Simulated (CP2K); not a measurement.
KNbO3:

```
Nb K O
1.0
     4.02918    0.00000    0.00000
     0.00000    4.02918    0.00000
     0.00000    0.00000    4.02918
Nb K O
1 1 3
Direct
  0.50000 0.50000 0.50000
  0.00000 0.00000 0.00000
  0.50000 0.50000 0.00000
  0.50000 0.00000 0.50000
  0.00000 0.50000 0.50000
```

Measurements of this composition are mostly on another form, of space group No. 38.

Base run:

* Program: CP2K 2026.2
* Functional: optB88-vdW
* Potentials or basis: POTENTIAL_UZH Nb GTH-PBE-q13, K GTH-PBE-q9, O GTH-PBE-q6; DZVP-MOLOPT-PBE-GTH basis
* Density cutoff: 11565 eV
* k mesh: 7 × 7 × 7
* Occupations: fermi-dirac, width 0.05 eV
* Spin: no spin polarisation

Its results: band gap on the k mesh 1.50 eV, indirect (least direct gap 2.14 eV); pressure 0.0 GPa.

Task: The run is repeated on the same cell with these changes: functional from optB88-vdW to PBEsol. What comes out?

Result: Band gap on the k mesh 1.44 eV, indirect (least direct gap 2.09 eV); pressure -3.2 GPa.

Caveats: the potentials were made for another functional, which shifts forces and pressure; an odd mesh through Γ misses points on the zone boundary, where band edges often lie; the basis of atomic orbitals isn't converged, which shifts pressures, moduli and gaps.

Wall-clock times with 5 atoms in the input: PBEsol single point, 2.4 min; optB88-vdW single point, 3.3 min. They ran on one thread of Arm Neoverse N1. Launch command: `OMP_NUM_THREADS=1 cp2k.psmp -i knbo3_scf.inp -o knbo3_scf.out`. This isn't a like-for-like benchmark. The hosts were shared with other jobs, which can slow a run.
